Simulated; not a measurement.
# Every step of a relaxation of BiTeBr

DFT, PBEsol, PAW with the program's default frozen-core files, scalar-relativistic; a Γ-centred 8×8×4 k mesh, Fermi–Dirac smearing of 0.03 eV, no spin polarisation. The run relaxes shape and atoms at held volume.

Command: `dft run input.yaml --threads 1 --pin off --max-ram 3072MiB --backend cpu --events-out ev --progress --plain --runs-dir out` It took 43 s on 1 thread of Arm Neoverse V2, with other jobs on the host, peak memory 0.38 GiB.

PAW: frozen-core files, cutoff 420 eV; forces are relaxed below 0.01 eV/Å.

Each step lists its free energy a cell above the last geometry, the pressure, the cell vectors (Å), and Cartesian positions (Å) with forces (eV/Å).

The first step:

```
step 1  dF = 224.70 meV  P = 7.90 GPa
  cell 4.0824 0.0000 0.0000  -2.0412 3.5354 0.0000  0.0000 0.0000 6.4488
  Bi 0.0000 0.0000 0.0396   0.0000 0.0000 -0.7580
  Te 0.0000 2.3570 1.6827   0.0000 0.0000 1.6196
  Br 2.0412 1.1785 4.7264   0.0000 0.0000 -0.8616
```

Spin–orbit coupling is left out, which matters for the heavy atoms. The PAW files were made under PBE.

The symmetry of the start is kept and no stability test is made, so the end need not be the stable phase.

Problem. Where does the relaxation end, and by which steps?

Solution. After 5 geometries, with conventional a, b, c = 4.163, 4.163, 6.202 Å, at 31.025 Å³/atom and 2.89 GPa in space group P3m1, with a shortest distance of 2.977 Å. The further steps:
```
step 2  dF = 63.47 meV  P = 2.67 GPa
  cell 4.0882 0.0000 0.0000  -2.0441 3.5405 0.0000  0.0000 0.0000 6.4304
  Bi 0.0000 0.0000 -0.0189   0.0000 0.0000 0.9922
  Te 0.0000 2.3603 1.8723   0.0000 0.0000 -0.6532
  Br 2.0441 1.1802 4.5770   0.0000 0.0000 -0.3392
step 3  dF = 3.53 meV  P = 2.92 GPa
  cell 4.1278 0.0000 0.0000  -2.0639 3.5747 0.0000  0.0000 0.0000 6.3077
  Bi 0.0000 0.0000 0.0443   0.0000 0.0000 0.0147
  Te 0.0000 2.3832 1.8247   0.0000 0.0000 -0.0137
  Br 2.0639 1.1916 4.4386   0.0000 0.0000 -0.0010
step 4  dF = 0.51 meV  P = 2.92 GPa
  cell 4.1495 0.0000 0.0000  -2.0748 3.5936 0.0000  0.0000 0.0000 6.2417
  Bi 0.0000 0.0000 0.0449   0.0000 0.0000 -0.0119
  Te 0.0000 2.3957 1.8088   0.0000 0.0000 0.0105
  Br 2.0748 1.1979 4.3879   0.0000 0.0000 0.0012
step 5  dF = 0.00 meV  P = 2.89 GPa
  cell 4.1627 0.0000 0.0000  -2.0814 3.6050 0.0000  0.0000 0.0000 6.2022
  Bi 0.0000 0.0000 0.0439   0.0000 0.0000 -0.0031
  Te 0.0000 2.4033 1.8007   0.0000 0.0000 0.0015
  Br 2.0814 1.2017 4.3576   0.0000 0.0000 0.0016
step 6  dF = 0.02 meV  P = 2.89 GPa  (same geometry on a basis chosen anew; earlier energies don't compare to the last digit)
  cell 4.1627 0.0000 0.0000  -2.0814 3.6050 0.0000  0.0000 0.0000 6.2022
  Bi 0.0000 0.0000 0.0439   0.0000 0.0000 -0.0031
  Te 0.0000 2.4033 1.8007   0.0000 0.0000 0.0014
  Br 2.0814 1.2017 4.3576   0.0000 0.0000 0.0017
```
